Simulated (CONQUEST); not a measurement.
Crystal: GaP.

```
CELL_PARAMETERS angstrom
3.84172 0.00000 0.00000
0.00000 6.33293 0.00000
0.00000 0.00000 6.65405
ATOMIC_POSITIONS crystal
Ga 0.00000 0.00005 0.66667
Ga 0.50000 0.00005 0.16667
Ga 0.00000 0.50005 0.33333
Ga 0.50000 0.50005 0.83333
P 0.00000 0.37395 0.66667
P 0.50000 0.37395 0.16667
P 0.00000 0.87395 0.33333
P 0.50000 0.87395 0.83333
```

Measurements of this composition are mostly on another form, of space group No. 216.

Base run:

- Program: CONQUEST 1.3
- Functional: PBE
- Potentials or basis: PseudoDojo NC PBE, SZP, grid cutoff 120 Ha
- k mesh: 7 × 4 × 4
- Occupations: fermi-dirac, width 0.05 eV
- Spin: no spin polarisation

Its results: band gap on the k mesh 1.46 eV; pressure 6.8 GPa; largest force 0.037 eV/Å.

Question: After a change of settings the same cell gave: band gap on the k mesh 2.11 eV; pressure 9.0 GPa; largest force 0.047 eV/Å. Which change was it?
A. k mesh from 7 × 4 × 4 to 5 × 3 × 3
B. potentials or basis from PseudoDojo NC PBE, SZP, grid cutoff 120 Ha to PseudoDojo NC PBE, DZ, grid cutoff 120 Ha
C. potentials or basis from PseudoDojo NC PBE, SZP, grid cutoff 120 Ha to PseudoDojo NC PBE, SZ, grid cutoff 120 Ha
D. potentials or basis from PseudoDojo NC PBE, SZP, grid cutoff 120 Ha to PseudoDojo NC PBE, DZP, grid cutoff 120 Ha

Answer: C.

Caveats: the atomic basis is small; an odd mesh through Γ misses points on the zone boundary, where band edges often lie; the basis of atomic orbitals isn't converged, which shifts pressures, moduli and gaps.

Cost: 8 timed runs behind this (PBE single point) took 13 s to 1.9 min of wall time each (median 54 s), on one thread of AMD EPYC 9R45 (Zen 5) or Intel Xeon Platinum 8259CL (Skylake/Cascade Lake). Launch command: `Conquest`. The hosts were shared with other jobs.
